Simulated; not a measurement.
A plane-wave DFT run (scalar-relativistic PAW potentials unless the input names others): input and command.

```yaml
crystal:
  lattice:
    - [1.26336963, -1.26336963, 0.0]
    - [1.26336963, 0.0, -1.26336963]
    - [6.94853295, 4.10595129, 4.10595129]
  atoms:
    - { symbol: B, position: [0.70315, -0.29685, 0.3958] }
    - { symbol: B, position: [0.1614833333, 0.1614833333, 0.2291333333] }
    - { symbol: B, position: [0.2448166667, 0.2448166667, 0.5624666667] }
    - { symbol: B, position: [0.32815, 0.32815, 0.8958] }
    - { symbol: B, position: [-0.2135166667, -0.2135166667, 0.7291333333] }
    - { symbol: B, position: [0.6198166667, 0.6198166667, 0.0624666667] }
    - { symbol: "N", position: [0.3385666667, 0.3385666667, 0.4374666667] }
    - { symbol: "N", position: [-0.2031, -0.2031, 0.2708] }
    - { symbol: "N", position: [-0.1197666667, -0.1197666667, 0.6041333333] }
    - { symbol: "N", position: [-0.0364333333, -0.0364333333, 0.9374666667] }
    - { symbol: "N", position: [-0.5781, -0.5781, 0.7708] }
    - { symbol: "N", position: [0.2552333333, 0.2552333333, 0.1041333333] }
basis:
  ecutwfc: 500
kpoints:
  mp_grid: { grid: [10, 10, 2] }
hamiltonian:
  xc: r2scan
scf:
  occupations: { method: gaussian, width: 0.05 }
  max_iter: 75
output:
  forces: true
  eigenvalues: true
  stress: true
```

```bash
dft run input.yaml --threads 2 --pin off --max-ram 5120MiB --backend cpu --events-out ev --progress --plain --runs-dir out
```

Abridged log:
```
Pseudopotentials: kind: paw
Pseudopotential: B, paw, valence charge 3, recommended cutoff 500 eV (meta_gga)
Pseudopotential: N, paw, valence charge 5, recommended cutoff 500 eV (meta_gga)
Functional definition: r2SCAN
Crystal: 12 atoms, lattice volume = 24.198 Å³
Basis set: ecut = 500 eV, 627 PW (Γ), exchange–correlation on 60×60×288 points (64 copies of the dense FFT grid, shifted against one another)
Bands: 36, of which v1, the nominal top of the filled ones, is band 24 counted from 1 (23 counted from 0)
Symmetry: 2 space group operations
Space group: Cm (ITA 8), of the structure as read, at distance tolerance 2.9e-5 Å
k-points: 62 of 200 (time reversal used)
Initial density: superposition of atomic densities (neutral atoms: chi_scale 0, normalization atom), corrected by the library's trained network
Initial wavefunctions: pseudopotential atomic-orbital guess
Functional: x = r2scan, c = r2scan; τ floored in thin density (d = 2e-4 eV/Å³)
SCF iter   1: F=—  HF=-3098.714432 eV  |F-HF|=—  |Δ(HF+E_count)|=         —  Δρ=5.55e-1  dr2=3.72e1  dr2_τ=2.62e1  ethr=1.77e-3  ⟨swp⟩=10.0  Hψ=15651  notcnv=0  defer=147
SCF iter   2: F=—  HF=-3093.592950 eV  |F-HF|=—  |Δ(HF+E_count)|=    5.12e0  Δρ=2.21e-1  dr2=3.11e1  dr2_τ=1.83e0  ethr=1.77e-3  ⟨swp⟩=7.5  Hψ=8417  notcnv=0  defer=357
SCF iter   3: F=—  HF=-3095.211619 eV  |F-HF|=—  |Δ(HF+E_count)|=    1.62e0  Δρ=1.50e-1  dr2=2.51e1  dr2_τ=9.59e-1  ethr=1.77e-3  ⟨swp⟩=7.2  Hψ=7898  notcnv=0  defer=346
SCF iter   4: F=—  HF=-3092.591879 eV  |F-HF|=—  |Δ(HF+E_count)|=    2.62e0  Δρ=6.08e-2  dr2=1.05e0  dr2_τ=9.39e-2  ethr=1.77e-3  ⟨swp⟩=6.5  Hψ=6528  notcnv=0  defer=366
SCF iter   5: F=—  HF=-3092.777687 eV  |F-HF|=—  |Δ(HF+E_count)|=   1.86e-1  Δρ=2.78e-2  dr2=1.78e-1  dr2_τ=2.30e-2  ethr=1.77e-3  ⟨swp⟩=4.8  Hψ=4444  notcnv=0  defer=251
automatic band count: iteration 5 solves 34 bands in place of 36: the levels show a gap, and the empty bands left out lie too high to hold charge; the band table lists the bands solved (type scf.n_extra_bands for more)
SCF iter   6: F=—  HF=-3092.849528 eV  |F-HF|=—  |Δ(HF+E_count)|=   7.18e-2  Δρ=8.32e-3  dr2=4.61e-2  dr2_τ=4.96e-3  ethr=3.71e-4  ⟨swp⟩=6.0  Hψ=5332  notcnv=0  defer=192
automatic band count: iteration 6 solves 33 bands in place of 34: the levels show a gap, and the empty bands left out lie too high to hold charge; the band table lists the bands solved (type scf.n_extra_bands for more)
SCF iter   7: F=—  HF=-3092.840541 eV  |F-HF|=—  |Δ(HF+E_count)|=   8.99e-3  Δρ=4.13e-3  dr2=2.47e-3  dr2_τ=3.83e-4  ethr=9.60e-5  ⟨swp⟩=4.5  Hψ=3706  notcnv=0  defer=204
SCF iter   8: F=—  HF=-3092.840069 eV  |F-HF|=—  |Δ(HF+E_count)|=   4.71e-4  Δρ=1.58e-3  dr2=1.31e-4  dr2_τ=5.05e-5  ethr=5.14e-6  ⟨swp⟩=2.6  Hψ=3876  notcnv=0  defer=142
automatic band count: iteration 8 solves 32 bands in place of 33: the levels show a gap, and the empty bands left out lie too high to hold charge; the band table lists the bands solved (type scf.n_extra_bands for more)
SCF iter   9: F=—  HF=-3092.840206 eV  |F-HF|=—  |Δ(HF+E_count)|=   1.37e-4  Δρ=4.47e-4  dr2=2.30e-5  dr2_τ=3.16e-6  ethr=2.73e-7  ⟨swp⟩=2.2  Hψ=3338  notcnv=0  defer=142
SCF iter  10: F=—  HF=-3092.840209 eV  |F-HF|=—  |Δ(HF+E_count)|=   2.61e-6  Δρ=7.27e-5  dr2=7.58e-7  dr2_τ=1.04e-7  ethr=4.79e-8  ⟨swp⟩=2.6  Hψ=3596  notcnv=0  defer=142
SCF iter  11: F=—  HF=-3092.840209 eV  |F-HF|=—  |Δ(HF+E_count)|=   1.67e-7  Δρ=2.42e-5  dr2=1.75e-7  dr2_τ=2.35e-8  ethr=1.58e-9  ⟨swp⟩=2.6  Hψ=4014  notcnv=0  defer=142
SCF iter  12: F=-3092.840209 eV  HF=-3092.840209 eV  |F-HF|=1.31e-8  |Δ(HF+E_count)|=   3.06e-8  Δρ=6.78e-6  dr2=1.66e-8  dr2_τ=2.42e-9  ethr=2.08e-10  ⟨swp⟩=19.7  Hψ=13959  notcnv=0
SCF 1 converged in 12 iterations: F = -3092.840209 eV  dr2 = 1.66e-8
SCF converged after 12 iterations
Free energy (F): -3092.840209 eV
Harris-Foulkes:  -3092.840209 eV  (|F-HF|=1.31e-8)
Internal energy: -3092.840209 eV  (E = F + TS)
E sigma→0 (E₀):  -3092.840209 eV
Fermi energy:    41.168432 eV
--- Forces (eV/Å), atoms counted from 1 ---
  atom   1  B      0.01154416     0.00746220     0.00746220
  atom   2  B      0.19861048     0.46494327     0.46494327
  atom   3  B     -0.02483641    -0.02506751    -0.02506751
  atom   4  B     -0.50040374    -0.40989015    -0.40989015
  atom   5  B     -0.10151594    -0.05313292    -0.05313292
  atom   6  B     -8.26192012   -11.89414583   -11.89414583
  atom   7  N      0.00153355    -0.00176655    -0.00176655
  atom   8  N      0.09259549     0.09370594     0.09370594
  atom   9  N     -0.01159456     0.01268706     0.01268706
  atom  10  N      7.20678264     7.86768498     7.86768498
  atom  11  N     -0.42523378    -0.13246593    -0.13246593
  atom  12  N      1.81471082     4.07023687     4.07023687
--- Stress (GPa, compression-positive) ---
     2626.348047     -15.252143     -15.252143
      -15.252119    2637.889557     -34.690455
      -15.252119     -34.690455    2637.889557
  P = ⅓ Tr σ = 2634.0424 GPa (26340.424 kbar)
```

Task: The run was meant for a cell not far from equilibrium. What is wrong with this input?

Result: The fault is a lattice far too small (lattice vectors times 0.700). Setting it back cures it. The run converged all the same, with an energy at zero smearing 14.1 eV/atom above the reference's, pressure 2634.04 GPa, largest force 18.740 eV/Å, gap on the mesh 3.06 eV, so convergence alone doesn't show that an input is right. A reference run of the cell with lattice vectors 1.8048 -1.8048 0.0000; 1.8048 0.0000 -1.8048; 9.9265 5.8656 5.8656 Å and the atoms in their places converged with pressure -0.17 GPa, largest force 2.675 eV/Å, gap on the mesh 3.05 eV.

It took 10 s on 2 threads of Arm Neoverse V2 (shared host), peak memory 0.36 GiB.